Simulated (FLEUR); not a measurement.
# TbSe (Fm-3m) in FLEUR: a series of runs

One crystal, TbSe, is run at these levels: PBE; tasks: equation of state.

All numbers are computed with FLEUR MaX-R8.1 (later development tree); they aren't measurements. Logs are shortened: lines on timing, memory, paths and dates and some standing lists are left out, and cuts for length are marked.

### Step 1. Starting point

It takes space group Fm-3m (No. 225, cubic). The conventional cell has a = 5.741 Å, b = 5.741 Å, c = 5.741 Å, α = 90.00°, β = 90.00°, γ = 90.00°. Around Tb (site symmetry m-3m) lie 6 Se at 2.87 Å. Se (site symmetry m-3m) is surrounded by 6 Tb at 2.87 Å.

### Step 2. Equation of state, PBE, collinear spin, ferromagnetic start, 22.23 Å³/atom (volume scaled by 0.94)

inp.xml

```xml
<?xml version="1.0" encoding="UTF-8" standalone="no"?>
<fleurInput fleurInputVersion="0.39">
   <comment>
      TbSe                                                                                                
   </comment>
   <calculationSetup>
      <cutoffs Kmax="4.38" Gmax="13.6" GmaxXC="13.6" numbands="0"/>
      <scfLoop itmax="60" minDistance="0.00001" maxIterBroyd="15" imix="Anderson" alpha="0.05" precondParam="0.0" spinf="2.0" sdNocoIR="T"/>
      <coreElectrons ctail="T" frcor="F" kcrel="0" coretail_lmax="0"/>
      <xcFunctional name="pbe" relativisticCorrections="F"/>
      <magnetism jspins="2"/>
      <soc l_soc="F" theta="0.0" phi="0.0" spav="F"/>
      <expertModes spex="0" secvar="F"/>
      <geometryOptimization l_f="F" forcealpha="1.0" forcemix="BFGS" epsdisp="0.0005" epsforce="0.0002"/>
      <ldaU l_linMix="F" mixParam="0.05" spinf="1.0"/>
   </calculationSetup>
   <cell>
      <bzIntegration valenceElectrons="35.0" mode="hist" fermiSmearingEnergy="0.00183747">
         <kPointListSelection listName="default-1"/>
         <!-- k-points included here -->
         <xi:include xmlns:xi="http://www.w3.org/2001/XInclude" href="kpts.xml"> </xi:include>
      </bzIntegration>
      <!-- symmetry operations included here -->
      <xi:include xmlns:xi="http://www.w3.org/2001/XInclude" href="sym.xml"> </xi:include>
      <bulkLattice scale="0.9795861087">
         <bravaisMatrix>
            <row-1>    0.0000000000000000     5.4244588406642995     5.4244588406642995</row-1>
            <row-2>    5.4244588406642995     0.0000000000000000     5.4244588406642995</row-2>
            <row-3>    5.4244588406642995     5.4244588406642995     0.0000000000000000</row-3>
         </bravaisMatrix>
      </bulkLattice>
   </cell>
   <atomSpecies>
      <species name="Terbium (T6.001" element="Tb" atomicNumber="65">
         <mtSphere radius="2.63" gridPoints="879" logIncrement="0.015"/>
         <atomicCutoffs lmax="11" lnonsphr="8"/>
         <electronConfig flipSpins="F">
            <coreConfig>(1s1/2) (2s1/2) (2p1/2) (2p3/2) (3s1/2) (3p1/2) (3p3/2) (4s1/2) (3d3/2) (3d5/2) (4p1/2) (4p3/2) (4d3/2) (4d5/2)</coreConfig>
            <valenceConfig>(5s1/2) (5p1/2) (5p3/2) (6s1/2) (4f5/2) (4f7/2)</valenceConfig>
            <stateOccupation state="(4f5/2)" spinUp="3.0" spinDown="0.8571428571429"/>
            <stateOccupation state="(4f7/2)" spinUp="4.0" spinDown="1.1428571428571"/>
         </electronConfig>
         <energyParameters s="6" p="5" d="5" f="4"/>
         <lo type="SCLO" l="0" n="5" eDeriv="0"/>
         <lo type="HELO" l="1" n="6" eDeriv="0"/>
         <lo type="HELO" l="1" n="6" eDeriv="1"/>
         <lo type="SCLO" l="2" n="5" eDeriv="2"/>
         <lo type="SCLO" l="3" n="4" eDeriv="2"/>
      </species>
      <species name="Selenium (Se)" element="Se" atomicNumber="34">
         <mtSphere radius="2.24" gridPoints="763" logIncrement="0.016"/>
         <atomicCutoffs lmax="9" lnonsphr="7"/>
         <electronConfig flipSpins="F">
            <coreConfig>(1s1/2) (2s1/2) (2p1/2) (2p3/2) (3s1/2) (3p1/2) (3p3/2)</coreConfig>
            <valenceConfig>(3d3/2) (3d5/2) (4s1/2) (4p1/2) (4p3/2)</valenceConfig>
            <stateOccupation state="(4p1/2)" spinUp="0.666667" spinDown="0.666667"/>
            <stateOccupation state="(4p3/2)" spinUp="1.333333" spinDown="1.333333"/>
         </electronConfig>
         <energyParameters s="4" p="4" d="4" f="4"/>
         <lo type="SCLO" l="2" n="3" eDeriv="0"/>
         <lo type="SCLO" l="0" n="4" eDeriv="2"/>
         <lo type="SCLO" l="1" n="4" eDeriv="2"/>
         <lo type="SCLO" l="3" n="4" eDeriv="2"/>
      </species>
   </atomSpecies>
   <atomGroups>
      <atomGroup species="Terbium (T6.001">
         <relPos label="                   1">.0000000000 .0000000000 .0000000000</relPos>
         <force calculate="T" relaxXYZ="TTT"/>
      </atomGroup>
      <atomGroup species="Selenium (Se)">
         <relPos label="                   2">1.000/2.000 1.000/2.000 1.000/2.000</relPos>
         <force calculate="T" relaxXYZ="TTT"/>
      </atomGroup>
   </atomGroups>
   <output dos="F" band="F" slice="F">
      <checks vchk="F" cdinf="F"/>
      <bandDOS minEnergy="-.5*Htr" maxEnergy="0.5*Htr" sigma="0.015" storeEVData="T"/>
      <vacuumDOS vacdos="F" integ="F" star="F" nstars="0" locx1="0.0" locy1="0.0" locx2="0.0" locy2="0.0" nstm="0" tworkf="0.0"/>
      <unfoldingBand unfoldBand="F" supercellX="1" supercellY="1" supercellZ="1"/>
      <plotting iplot="0" polar="F">
         <plot TwoD="T" vec1="  1.0  0.0  0.0" vec2="  0.0  1.0  0.0" vec3="  0.0  0.0  1.0" zero="  0.0  0.0  0.0" file="plot"/>
      </plotting>
      <chargeDensitySlicing numkpt="0" minEigenval="0.0" maxEigenval="0.0" nnne="0" pallst="F"/>
      <specialOutput eonly="F"/>
      <moessbauerParams electricFieldGradient="T" isomerShift="T" coreHyperfine="T" valenceHyperfine="T"/>
      <magneticCircularDichroism mcd="F" energyLo="-10.0" energyUp="0.0"/>
   </output>
  <!-- We include the file relax.xml here to enable relaxations (see documentation) -->
  <xi:include xmlns:xi="http://www.w3.org/2001/XInclude" href="relax.xml"> <xi:fallback/> </xi:include>
</fleurInput>
```

Potentials or basis: all-electron, FLAPW.

Launch:

```bash
> inpgen -f crystal.txt -profile fastHighL
> # inp.xml edited to the form shown
> fleur_MPI
```

Output:

```text
Welcome to FLEUR        (www.flapw.de)
      MaX-Release 8.1          (www.max-centre.eu)

 ========== k-point set info ==========
 Selected k-point list: default-1
 k-point list type: mesh
 8 x 8 x 8
 Number of k points: 29

 ------------Calculation Setup---------------------------
 Number of MPI-tasks      :            1
 Number of PE/node        :            1
 Number of OMP-threads    :            1
 Most efficient MPI parallelization for:
           1          29
 Additional eigenvalue parallelization possible
 Number of basis functions:          514
 Approximate size of matrices (H+S) per k-point:         0.004 GB
 --------------------------------------------------------
 Iteration:     1   Distance:      51.51240780 me/bohr^3
 Iteration:     2   Distance:      41.33901510 me/bohr^3
 Iteration:     3   Distance:      21.83581320 me/bohr^3
 Iteration:     4   Distance:      33.34111852 me/bohr^3
 Iteration:     5   Distance:      12.00434754 me/bohr^3
 Iteration:     6   Distance:      13.16005343 me/bohr^3
 Iteration:     7   Distance:       3.91578634 me/bohr^3
 Iteration:     8   Distance:       2.28716737 me/bohr^3
 Iteration:     9   Distance:       1.11749366 me/bohr^3
 Iteration:    10   Distance:       0.83301703 me/bohr^3
[... 17 lines left out ...]
 Iteration:    28   Distance:       0.00027982 me/bohr^3
 Iteration:    29   Distance:       0.00102229 me/bohr^3
 Iteration:    30   Distance:       0.00106143 me/bohr^3
 Iteration:    31   Distance:       0.00076985 me/bohr^3
 Iteration:    32   Distance:       0.00020087 me/bohr^3
 Iteration:    33   Distance:       0.00006187 me/bohr^3
 Iteration:    34   Distance:       0.00002476 me/bohr^3
 Iteration:    35   Distance:       0.00007212 me/bohr^3
 Iteration:    36   Distance:       0.00002653 me/bohr^3
 Iteration:    37   Distance:       0.00000193 me/bohr^3

 ********************************************************************
 Run finished successfully
 Stop message:
   all done
 ********************************************************************
```

It took 3.3 min on 1 thread of Arm Neoverse V1, shared host; peak memory 0.09 GiB.

Results:

```yaml
Free_energy: -385027.0474 eV
Band_gap_on_the_k_mesh: none (metal or under the smearing width)
Net_moment: 5.59 μB per cell
Site_moments: Tb +5.67; Se -0.02 μB
Valence_electrons_inside_the_program's_atomic_spheres: Tb 16.92; Se 14.20 (radii Tb 2.63, Se 2.24 bohr)
```

Caveat: the magnetic or orbital state may not be the lowest; spin-orbit coupling is left out, which moves the levels of the heavy elements; without U or exact exchange the f levels are misplaced, which can close gaps and shift moments and volumes.

### Step 3. Equation of state, PBE, collinear spin, ferromagnetic start, 22.71 Å³/atom (volume scaled by 0.96)

inp.xml: that of step 2 with these lines changed.

```diff
@@ -24,3 +24,3 @@
       <xi:include xmlns:xi="http://www.w3.org/2001/XInclude" href="sym.xml"> </xi:include>
-      <bulkLattice scale="0.9795861087">
+      <bulkLattice scale="0.9864848297">
          <bravaisMatrix>
```

Potentials or basis: all-electron, FLAPW.

Launch:

```bash
> inpgen -f crystal.txt -profile fastHighL
> # inp.xml edited to the form shown
> fleur_MPI
```

It took 3.3 min on 1 thread of Arm Neoverse V1, shared host; peak memory 0.09 GiB.

The run converged. Its results:

```yaml
Free_energy: -385027.0917 eV
Band_gap_on_the_k_mesh: none (metal or under the smearing width)
Net_moment: 5.58 μB per cell
Site_moments: Tb +5.66; Se -0.02 μB
Valence_electrons_inside_the_program's_atomic_spheres: Tb 16.90; Se 14.19 (radii Tb 2.63, Se 2.24 bohr)
```

Caveat: the magnetic or orbital state may not be the lowest; spin-orbit coupling is left out, which moves the levels of the heavy elements; without U or exact exchange the f levels are misplaced, which can close gaps and shift moments and volumes.

### Step 4. Equation of state, PBE, collinear spin, ferromagnetic start, 23.18 Å³/atom (volume scaled by 0.98)

inp.xml: that of step 3 with these lines changed.

```diff
@@ -24,3 +24,3 @@
       <xi:include xmlns:xi="http://www.w3.org/2001/XInclude" href="sym.xml"> </xi:include>
-      <bulkLattice scale="0.9864848297">
+      <bulkLattice scale="0.9932883884">
          <bravaisMatrix>
```

Launch:

```bash
> inpgen -f crystal.txt -profile fastHighL
> # inp.xml edited to the form shown
> fleur_MPI
```

Wall time 3.5 min (1 thread of Arm Neoverse V1, shared host); peak memory 0.09 GiB.

The run converged. Its results:

```
Free energy                                           : -385027.1249 eV
Band gap on the k mesh                                : none (metal or under the smearing width)
Net moment                                            : 5.57 μB per cell
Site moments                                          : Tb +5.66; Se -0.02 μB
Valence electrons inside the program's atomic spheres : Tb 16.88; Se 14.17 (radii Tb 2.63, Se 2.24 bohr)
```

Caveat: the magnetic or orbital state may not be the lowest; spin-orbit coupling is left out, which moves the levels of the heavy elements; without U or exact exchange the f levels are misplaced, which can close gaps and shift moments and volumes.

### Step 5. Equation of state, PBE, collinear spin, ferromagnetic start, 23.65 Å³/atom

inp.xml: that of step 4 with these lines changed.

```diff
@@ -24,3 +24,3 @@
       <xi:include xmlns:xi="http://www.w3.org/2001/XInclude" href="sym.xml"> </xi:include>
-      <bulkLattice scale="0.9932883884">
+      <bulkLattice scale="1.0000000000">
          <bravaisMatrix>
```

Launch:

```bash
> inpgen -f crystal.txt -profile fastHighL
> # inp.xml edited to the form shown
> fleur_MPI
```

Run time: 3.7 min. Hardware: 1 thread of Arm Neoverse V1, shared host; peak memory 0.09 GiB.

The run converged. Its results:

```yaml
Free_energy: -385027.1477 eV
Band_gap_on_the_k_mesh: none (metal or under the smearing width)
Net_moment: 5.56 μB per cell
Site_moments: Tb +5.65; Se -0.02 μB
Valence_electrons_inside_the_program's_atomic_spheres: Tb 16.86; Se 14.16 (radii Tb 2.63, Se 2.24 bohr)
```

Caveat: the magnetic or orbital state may not be the lowest; spin-orbit coupling is left out, which moves the levels of the heavy elements; without U or exact exchange the f levels are misplaced, which can close gaps and shift moments and volumes.

### Step 6. Equation of state, PBE, collinear spin, ferromagnetic start, 24.13 Å³/atom (volume scaled by 1.02)

inp.xml: that of step 5 with these lines changed.

```diff
@@ -24,3 +24,3 @@
       <xi:include xmlns:xi="http://www.w3.org/2001/XInclude" href="sym.xml"> </xi:include>
-      <bulkLattice scale="1.0000000000">
+      <bulkLattice scale="1.0066227096">
          <bravaisMatrix>
```

Potentials or basis: all-electron, FLAPW.

Launch:

```bash
> inpgen -f crystal.txt -profile fastHighL
> # inp.xml edited to the form shown
> fleur_MPI
```

It took 3.5 min on 1 thread of Arm Neoverse V1, shared host; peak memory 0.09 GiB.

The run converged. Its results:

* Free energy: -385027.1614 eV
* Band gap on the k mesh: none (metal or under the smearing width)
* Net moment: 5.55 μB per cell
* Site moments: Tb +5.64; Se -0.02 μB
* Valence electrons inside the program's atomic spheres: Tb 16.84; Se 14.15 (radii Tb 2.63, Se 2.24 bohr)

Caveat: the magnetic or orbital state may not be the lowest; spin-orbit coupling is left out, which moves the levels of the heavy elements; without U or exact exchange the f levels are misplaced, which can close gaps and shift moments and volumes.

### Step 7. Equation of state, PBE, collinear spin, ferromagnetic start, 24.60 Å³/atom (volume scaled by 1.04)

inp.xml: that of step 6 with these lines changed.

```diff
@@ -24,3 +24,3 @@
       <xi:include xmlns:xi="http://www.w3.org/2001/XInclude" href="sym.xml"> </xi:include>
-      <bulkLattice scale="1.0066227096">
+      <bulkLattice scale="1.0131594038">
          <bravaisMatrix>
```

Launch:

```bash
> inpgen -f crystal.txt -profile fastHighL
> # inp.xml edited to the form shown
> fleur_MPI
```

Run time: 3.8 min. Hardware: 1 thread of Arm Neoverse V1, shared host; peak memory 0.09 GiB.

Results (log left out):

| Property | Result |
| --- | --- |
| Free energy | -385027.1669 eV |
| Band gap on the k mesh | none (metal or under the smearing width) |
| Net moment | 5.54 μB per cell |
| Site moments | Tb +5.63; Se -0.02 μB |
| Valence electrons inside the program's atomic spheres | Tb 16.82; Se 14.14 (radii Tb 2.63, Se 2.24 bohr) |

Caveat: the magnetic or orbital state may not be the lowest; spin-orbit coupling is left out, which moves the levels of the heavy elements; without U or exact exchange the f levels are misplaced, which can close gaps and shift moments and volumes.

### Step 8. Equation of state, PBE, collinear spin, ferromagnetic start, 25.07 Å³/atom (volume scaled by 1.06)

inp.xml: that of step 7 with these lines changed.

```diff
@@ -24,3 +24,3 @@
       <xi:include xmlns:xi="http://www.w3.org/2001/XInclude" href="sym.xml"> </xi:include>
-      <bulkLattice scale="1.0131594038">
+      <bulkLattice scale="1.0196128224">
          <bravaisMatrix>
```

Launch:

```bash
> inpgen -f crystal.txt -profile fastHighL
> # inp.xml edited to the form shown
> fleur_MPI
```

Run time: 3.7 min. Hardware: 1 thread of Arm Neoverse V1, shared host; peak memory 0.09 GiB.

The run converged. Its results:

- Free energy: -385027.1651 eV
- Band gap on the k mesh: none (metal or under the smearing width)
- Net moment: 5.53 μB per cell
- Site moments: Tb +5.62; Se -0.02 μB
- Valence electrons inside the program's atomic spheres: Tb 16.80; Se 14.13 (radii Tb 2.63, Se 2.24 bohr)

Caveat: the magnetic or orbital state may not be the lowest; spin-orbit coupling is left out, which moves the levels of the heavy elements; without U or exact exchange the f levels are misplaced, which can close gaps and shift moments and volumes.

### Step 9. Equation of state, PBE, collinear spin, program default start

Potentials or basis: all-electron, FLAPW.

No new run: the results of the series are fitted here.

What came out:

| Item | Value |
| --- | --- |
| Equilibrium volume | 24.71 Å³/atom |
| Bulk modulus | 64 GPa |
| Pressure derivative of the bulk modulus | 4.6 |

Energy against volume, from the lowest point:
```csv
volume (Å³/atom),energy (meV/atom)
22.233,59.77
22.706,37.59
23.179,21.01
23.652,9.60
24.125,2.75
24.598,0.00
25.071,0.92
```

Caveat: the magnetic or orbital state may not be the lowest; spin-orbit coupling is left out, which moves the levels of the heavy elements; without U or exact exchange the f levels are misplaced, which can close gaps and shift moments and volumes.
